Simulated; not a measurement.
# Relativity in SnP

```xyz
2
Lattice="0.0000 2.7793 2.7793 2.7793 0.0000 2.7793 2.7793 2.7793 0.0000" Properties=species:S:1:pos:R:3 pbc="T T T"
Sn    2.7793    2.7793    2.7793
P     0.0000    0.0000    0.0000
```

Atom numbers follow the list: Sn1, P2.

Structure from Materials Project entry mp-475 (possibly hypothetical), not relaxed further.

One fixed cell is solved with PBEsol by PAW with the default files under different relativistic treatments. Pressure is positive in compression.

The runs use a Γ-centred 10×10×10 k mesh, Fermi–Dirac smearing of 0.05 eV, cutoff 420 eV, no spin polarisation; the PAW files were made with PBE, and the program remakes their frozen cores for this functional.

```tsv
setting	P (GPa)	lowest level at Γ above −25 eV, from the valence-band top or, without a gap, the Fermi level (eV)
scalar-relativistic	?	-21.63
with spin–orbit coupling	?	-22.21
```

(1) Give the missing entry: row "with spin–orbit coupling", column "P (GPa)".

(2) Give the missing entry: row "scalar-relativistic", column "P (GPa)".

Results:

(1) -1.85.

(2) -1.80.

Cost: of two timed runs behind this (inputs of 2 atoms), the shorter took 15 s of wall time and the longer 20 s, on one thread of AMD EPYC 7R43 (Zen 3) or Arm Neoverse V1. The hosts were shared with other jobs. The program was a development build.
